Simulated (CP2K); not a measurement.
# InAs (P6_3mc) in CP2K: notebook

Runs on InAs. Level: PBE. Tasks: single point.

All numbers are computed with CP2K 2026.2; they aren't measurements. Logs are shortened: lines on timing, memory, paths and dates and some standing lists are left out, and cuts for length are marked.

## (1) The structure

It takes space group P6_3mc (No. 186, hexagonal). The conventional cell has a = 4.311 Å, b = 4.311 Å, c = 7.089 Å, α = 90.00°, β = 90.00°, γ = 120.00°. In (site symmetry 3m) has 4 As at 2.64 to 2.65 Å as nearest neighbours. As (site symmetry 3m) has 4 In at 2.64 to 2.65 Å as nearest neighbours.

Measurements of this composition are mostly on another form, of space group No. 216.

## (2) Single point, PBE

inas_scf.inp reads:

```
&GLOBAL
  PROJECT inas_scf
  RUN_TYPE ENERGY_FORCE
  PRINT_LEVEL LOW
&END GLOBAL
&FORCE_EVAL
  METHOD QS
  STRESS_TENSOR ANALYTICAL
  &DFT
    BASIS_SET_FILE_NAME BASIS_MOLOPT_UZH
    POTENTIAL_FILE_NAME POTENTIAL_UZH
    &MGRID
      CUTOFF 450
      REL_CUTOFF 60
      NGRIDS 4
    &END MGRID
    &QS
      METHOD GPW
      EPS_DEFAULT 1.0E-10
    &END QS
    &KPOINTS
      SCHEME MONKHORST-PACK 7 7 4
      GAMMA_CENTERED T
      SYMMETRY T
      SYMMETRY_BACKEND SPGLIB
    &END KPOINTS
    &SCF
      SCF_GUESS ATOMIC
      EPS_SCF 1.0E-6
      MAX_SCF 100
      ADDED_MOS 14
      CHOLESKY OFF
      EPS_EIGVAL 1.0E-7
      &DIAGONALIZATION ON
        ALGORITHM STANDARD
      &END DIAGONALIZATION
      &MIXING ON
        METHOD BROYDEN_MIXING
        ALPHA 0.4
        BETA 1.5
        NBUFFER 8
      &END MIXING
      &SMEAR ON
        METHOD GAUSSIAN
        SIGMA [eV] 0.015
      &END SMEAR
    &END SCF
    &XC
      &XC_FUNCTIONAL PBE
      &END XC_FUNCTIONAL
    &END XC
    &PRINT
      &KPOINTS ON
      &END KPOINTS
      &MULLIKEN ON
      &END MULLIKEN
      &MO ON
        ENERGIES T
        OCCUPATION_NUMBERS T
        &EACH
          QS_SCF 0
        &END EACH
        ADD_LAST NUMERIC
      &END MO
    &END PRINT
  &END DFT
  &SUBSYS
    &CELL
      A 4.3113997005 0.0000000000 0.0000000000
      B -2.1556998503 3.7337816665 0.0000000000
      C 0.0000000000 0.0000000000 7.0887855800
      PERIODIC XYZ
    &END CELL
    &COORD
      SCALED
      In  0.3333333333 0.6666666667 0.0005881400
      In  0.6666666667 0.3333333333 0.5005881400
      As  0.3333333333 0.6666666667 0.3749118600
      As  0.6666666667 0.3333333333 0.8749118600
    &END COORD
    &KIND In
      BASIS_SET TZVP-MOLOPT-PBE-GTH-q13
      POTENTIAL GTH-PBE-q13
    &END KIND
    &KIND As
      BASIS_SET TZVP-MOLOPT-PBE-GTH-q5
      POTENTIAL GTH-PBE-q5
    &END KIND
    &PRINT
      &ATOMIC_COORDINATES ON
      &END ATOMIC_COORDINATES
      &CELL ON
      &END CELL
    &END PRINT
  &END SUBSYS
  &PRINT
    &FORCES ON
    &END FORCES
    &STRESS_TENSOR ON
    &END STRESS_TENSOR
  &END PRINT
&END FORCE_EVAL
```

Potentials or basis: POTENTIAL_UZH In GTH-PBE-q13, As GTH-PBE-q5; TZVP-MOLOPT-PBE-GTH basis.

On the command line:

```
$ OMP_NUM_THREADS=1 cp2k.psmp -i inas_scf.inp -o inas_scf.out
```

inas_scf.out:

```text

 CP2K| version string:                                       CP2K version 2026.2
 CP2K| Input file name                                              inas_scf.inp

 GLOBAL| Force Environment number                                              1
 GLOBAL| Basis set file name                                    BASIS_MOLOPT_UZH
 GLOBAL| Potential file name                                       POTENTIAL_UZH
 GLOBAL| MM Potential file name                                     MM_POTENTIAL
 GLOBAL| Coordinate file name                                      __STD_INPUT__
 GLOBAL| Method name                                                        CP2K
 GLOBAL| Project name                                                   inas_scf
 GLOBAL| Run type                                                   ENERGY_FORCE
 GLOBAL| FFT library                                                       FFTW3
 GLOBAL| Diagonalization library                                       ScaLAPACK
 GLOBAL| Cholesky decomposition library                                ScaLAPACK
 GLOBAL| DGEMM library                                                      BLAS
 GLOBAL| Direct generalized diagonalization requested                          F
 GLOBAL| Matrix multiplication library                                 ScaLAPACK
 GLOBAL| Global print level                                                  LOW
 GLOBAL| Total number of message passing processes                             1
 GLOBAL| Number of threads for this process                                    1
 GLOBAL| CPU model name                                                  UNKNOWN

 CELL| Volume [angstrom^3]:                                           114.114031
 CELL| Vector a [angstrom]:       4.311     0.000     0.000   |a| =     4.311400
 CELL| Vector b [angstrom]:      -2.156     3.734     0.000   |b| =     4.311400
 CELL| Vector c [angstrom]:       0.000     0.000     7.089   |c| =     7.088786
 CELL| Angle (b,c), alpha [degree]:                                    90.000000
 CELL| Angle (a,c), beta  [degree]:                                    90.000000
 CELL| Angle (a,b), gamma [degree]:                                   120.000000
 CELL| Numerically orthorhombic:                                              NO
 CELL| Periodicity                                                           XYZ

 CELL_REF| Volume [angstrom^3]:                                       114.114031
 CELL_REF| Vector a [angstrom     4.311     0.000     0.000   |a| =     4.311400
 CELL_REF| Vector b [angstrom    -2.156     3.734     0.000   |b| =     4.311400
 CELL_REF| Vector c [angstrom     0.000     0.000     7.089   |c| =     7.088786
 CELL_REF| Angle (b,c), alpha [degree]:                                90.000000
 CELL_REF| Angle (a,c), beta  [degree]:                                90.000000
 CELL_REF| Angle (a,b), gamma [degree]:                               120.000000
 CELL_REF| Numerically orthorhombic:                                          NO
 CELL_REF| Periodicity                                                       XYZ

 GENERATE|  Preliminary Number of Bonds generated:                             0
 GENERATE|  Achieved consistency in connectivity generation.

 *******************************************************************************
 *******************************************************************************
 **            Copyright (C) by CP2K developers group (2000-2026)             **
 *******************************************************************************

 TOTAL NUMBERS AND MAXIMUM NUMBERS

  Total number of            - Atomic kinds:                                   2
                             - Atoms:                                          4
                             - Shell sets:                                     4
                             - Shells:                                        34
                             - Primitive Cartesian functions:                 20
                             - Cartesian basis functions:                    116
                             - Spherical basis functions:                    102

  Maximum angular momentum of- Orbital basis functions:                        3
                             - Local part of the GTH pseudopotential:          0
                             - Non-local part of the GTH pseudopotential:      4

 MODULE QUICKSTEP: ATOMIC COORDINATES IN ANGSTROM

   Atom Kind Element         X             Y             Z       Z(eff)     Mass
      1    1 In   49     -0.000000      2.489188      0.004169  13.0000 114.8180
      2    1 In   49      2.155700      1.244594      3.548562  13.0000 114.8180
      3    2 As   33     -0.000000      2.489188      2.657670   5.0000  74.9216
      4    2 As   33      2.155700      1.244594      6.202063   5.0000  74.9216

[... 31 lines left out ...]
 BRILLOUIN| Symmetry backend                                             SPGLIB
 BRILLOUIN| Symmetry reduction method                                    SPGLIB
 BRILLOUIN| Wavefunction type                                            COMPLEX
 BRILLOUIN| List of Kpoints [2 Pi/Bohr]                                       24
 BRILLOUIN| Number           Weight            X              Y              Z
 BRILLOUIN|     1           0.06122       -0.42857       -0.42857       -0.25000
 BRILLOUIN|     2           0.03061       -0.42857       -0.42857        0.00000
 BRILLOUIN|     3           0.03061       -0.42857       -0.42857        0.50000
 BRILLOUIN|     4           0.06122       -0.42857       -0.28571       -0.25000
 BRILLOUIN|     5           0.03061       -0.42857       -0.28571        0.00000
 BRILLOUIN|     6           0.03061       -0.42857       -0.28571        0.50000
[... 16 lines left out ...]
 BRILLOUIN|    23           0.00510        0.00000        0.00000        0.00000
 BRILLOUIN|    24           0.00510        0.00000        0.00000        0.50000
 *******************************************************************************

 Extrapolation method: initial_guess

 Number of electrons:                                                         36
 Number of occupied orbitals:                                                 18
 Number of molecular orbitals:                                                32

 Number of orbital functions:                                                102
 Number of independent orbital functions:                                    102

 SCF WAVEFUNCTION OPTIMIZATION

  Step     Update method      Time    Convergence         Total energy    Change
  ------------------------------------------------------------------------------
     1 NoMix/Diag. 0.40E+00    2.8     1.10690385      -125.4396240115 -1.25E+02
     2 Broy./Diag. 0.40E+00    3.4     0.04514615      -125.3711074922  6.85E-02
     3 Broy./Diag. 0.40E+00    3.4     0.11303628      -125.2877950553  8.33E-02
     4 Broy./Diag. 0.40E+00    3.3     0.00840621      -125.2507137144  3.71E-02
     5 Broy./Diag. 0.40E+00    3.3     0.01142328      -125.2694052459 -1.87E-02
     6 Broy./Diag. 0.40E+00    3.3     0.00401765      -125.2766612696 -7.26E-03
     7 Broy./Diag. 0.40E+00    3.3     0.00121453      -125.2839065596 -7.25E-03
     8 Broy./Diag. 0.40E+00    3.4     0.00125003      -125.2929676984 -9.06E-03
     9 Broy./Diag. 0.40E+00    3.4     0.00025127      -125.2971431473 -4.18E-03
    10 Broy./Diag. 0.40E+00    3.4     0.00025058      -125.2973274488 -1.84E-04
    11 Broy./Diag. 0.40E+00    3.4     0.00003394      -125.2970320161  2.95E-04
    12 Broy./Diag. 0.40E+00    3.3     0.00001761      -125.2970456659 -1.36E-05
    13 Broy./Diag. 0.40E+00    3.3     0.00002464      -125.2969951492  5.05E-05
    14 Broy./Diag. 0.40E+00    3.4     0.00000403      -125.2969572809  3.79E-05
    15 Broy./Diag. 0.40E+00    3.4     0.00000734      -125.2969587908 -1.51E-06
    16 Broy./Diag. 0.40E+00    3.4     0.00000171      -125.2969634212 -4.63E-06
    17 Broy./Diag. 0.40E+00    3.5     0.00000136      -125.2969665724 -3.15E-06
    18 Broy./Diag. 0.40E+00    3.4     0.00000020      -125.2969674792 -9.07E-07

  *** SCF run converged in    18 steps ***

  Electronic density on regular grids:        -35.9999999952        0.0000000048
  Core density on regular grids:               35.9999999949       -0.0000000051
  Total charge density on r-space grids:       -0.0000000003
  Total charge density g-space grids:          -0.0000000003

  Overlap energy of the core charge distribution:               0.00000000174864
  Self energy of the core charge distribution:               -207.01884273275365
  Core Hamiltonian energy:                                     62.44221044758966
  Hartree energy:                                              37.35346342063405
  Exchange-correlation energy:                                -18.07379544286903
  Smearing free energy correction:                             -0.00000317350814
  Fermi energy:                                                 0.15437801177799

  Total energy:                                              -125.29696747915845
  Total energy (extrapolated to sigma->0):                   -125.29696589240439

 MO| EIGENVALUES AND OCCUPATION NUMBERS FOR K POINT 1
 MO|
 MO|  Index      Eigenvalue [a.u.]        Eigenvalue [eV]             Occupation
 MO|      1              -0.383011             -10.422271               2.000000
 MO|      2              -0.382097             -10.397378               2.000000
 MO|      3              -0.376639             -10.248869               2.000000
 MO|      4              -0.376432             -10.243249               2.000000
 MO|      5              -0.375794             -10.225875               2.000000
 MO|      6              -0.375648             -10.221901               2.000000
[... 531 lines left out ...]
 MO|     31               0.591356              16.091617               0.000000
 MO|     32               0.599596              16.315831               0.000000
 MO| Sum:                                                              36.000000
 MO| E(Fermi):            0.154378 a.u.          4.200839 eV
 MO| Band gap:            0.090337 a.u.          2.458182 eV

 [... the levels of further k-points ...]

 !-----------------------------------------------------------------------------!
                     Mulliken Population Analysis

 #  Atom  Element  Kind  Atomic population                           Net charge
       1     In       1         12.775262                              0.224738
       2     In       1         12.775260                              0.224740
       3     As       2          5.224739                             -0.224739
       4     As       2          5.224739                             -0.224739
 # Total charge                             36.000000                  0.000000

 !-----------------------------------------------------------------------------!

 ENERGY| Total FORCE_EVAL ( QS ) energy [hartree]           -125.296966941906732

 FORCES| Atomic forces [hartree/bohr]
 FORCES|   Atom     x               y               z               |f|
 FORCES|      1 -1.08160451E-07  8.01778494E-08  2.99441056E-04   2.99441086E-04
 FORCES|      2  1.08208231E-07 -7.82961044E-08  2.99459712E-04   2.99459742E-04
 FORCES|      3 -1.44061398E-09  1.23838669E-08 -2.92582887E-04   2.92582887E-04
 FORCES|      4  1.38885579E-09 -1.42542430E-08 -2.92574466E-04   2.92574467E-04
 FORCES| Sum    -3.97753552E-12  1.13688288E-11  1.37434144E-05
 FORCES| Total atomic force                                       1.37434144E-05

 STRESS| Analytical stress tensor [bar]
 STRESS|                        x                   y                   z
 STRESS|      x        2.45028696160E+04   9.76705261299E-02  -4.49463214329E-05
 STRESS|      y        9.76705261299E-02   2.45031413598E+04  -2.12612635310E-02
 STRESS|      z       -4.49463214329E-05  -2.12612635310E-02   2.39517251562E+04
 STRESS| 1/3 Trace                                             2.43192453773E+04
 STRESS| Determinant                                           1.43805505850E+13

 STRESS| Eigenvectors and eigenvalues of the analytical stress tensor [bar]
 STRESS|                        1                   2                   3
 STRESS| Eigenvalues   2.39517251554E+04   2.45028381538E+04   2.45031728227E+04
 STRESS|      x           0.000000074718      0.951834986272      0.306610761242
 STRESS|      y           0.000038557547     -0.306610761017      0.951834985563
 STRESS|      z           0.999999999257      0.000011751040     -0.000036723332
```

Run time: 70 s. Hardware: 1 thread of Arm Neoverse V2, shared host; peak memory 0.51 GiB.

What came out:

```
Free energy            : -3409.5039 eV
Pressure               : 2.4 GPa
Largest force          : 0.015 eV/Å
Band gap on the k mesh : none (metal or under the smearing width)
Mulliken charges       : In +0.22; As -0.22 e
```

Forces in eV/Å, atoms in the order of the input:
```
In   0.000  0.000  0.015
In   0.000  0.000  0.015
As   0.000  0.000 -0.015
As   0.000  0.000 -0.015
```

Levels at points of the mesh, in eV from the Fermi level:
| k point | band 14 | band 15 | band 16 | band 17 | band 18 | band 19 | band 20 | band 21 | band 22 | band 23 |
| --- | --- | --- | --- | --- | --- | --- | --- | --- | --- | --- |
| (0.00, 0.00, 0.00) | -1.02 | -1.02 | -0.37 | -0.10 | 0.00 | 0.00 | 0.65 | 3.74 | 3.74 | 4.03 |
| (0.00, 0.00, 0.50) | -3.74 | -0.56 | -0.56 | -0.56 | -0.56 | 1.19 | 1.19 | 4.39 | 4.39 | 4.39 |

Caveat: Mulliken charges move with the basis; the basis of atomic orbitals isn't converged, which shifts pressures, moduli and gaps.

## (3) Single point, PBE

Changes to inas_scf.inp since step 2:

```diff
@@ -44,3 +44,3 @@
         METHOD GAUSSIAN
-        SIGMA [eV] 0.015
+        SIGMA [eV] 0.016
       &END SMEAR
@@ -48,3 +48,7 @@
     &XC
-      &XC_FUNCTIONAL PBE
+      &XC_FUNCTIONAL
+        &GGA_X_PBE
+        &END GGA_X_PBE
+        &GGA_C_PBE
+        &END GGA_C_PBE
       &END XC_FUNCTIONAL
@@ -64,2 +68,7 @@
       &END MO
+      &LOWDIN ON
+      &END LOWDIN
+      &HIRSHFELD ON
+        SHAPE_FUNCTION DENSITY
+      &END HIRSHFELD
     &END PRINT
```

Potentials or basis: POTENTIAL_UZH In GTH-PBE-q13, As GTH-PBE-q5; TZVP-MOLOPT-PBE-GTH basis.

On the command line:

```
$ OMP_NUM_THREADS=1 cp2k.psmp -i inas_scf.inp -o inas_scf.out
```

It took 71 s on 1 thread of Arm Neoverse V2, shared host; peak memory 0.51 GiB.

Results (log left out):

```yaml
Free_energy: -3409.5036 eV
Pressure: 2.4 GPa
Largest_force: 0.015 eV/Å
Band_gap_on_the_k_mesh: none (metal or under the smearing width)
Mulliken_charges: In +0.22; As -0.22 e
Hirshfeld_charges: In +0.20; As -0.20 e
```

Forces in eV/Å, atoms in the order of the input:
```
In   0.000  0.000  0.015
In   0.000  0.000  0.015
As   0.000  0.000 -0.015
As   0.000  0.000 -0.015
```

Levels at points of the mesh, in eV from the Fermi level:
```csv
k point,band 16,band 17,band 18,band 19,band 20,band 21
"(0.00, 0.00, 0.00)",-0.37,-0.10,0.00,0.00,0.65,3.74
"(0.00, 0.00, 0.50)",-0.56,-0.56,-0.56,1.19,1.19,4.39
```

Caveat: Mulliken charges move with the basis; the basis of atomic orbitals isn't converged, which shifts pressures, moduli and gaps.

[end of part 1 of 2]
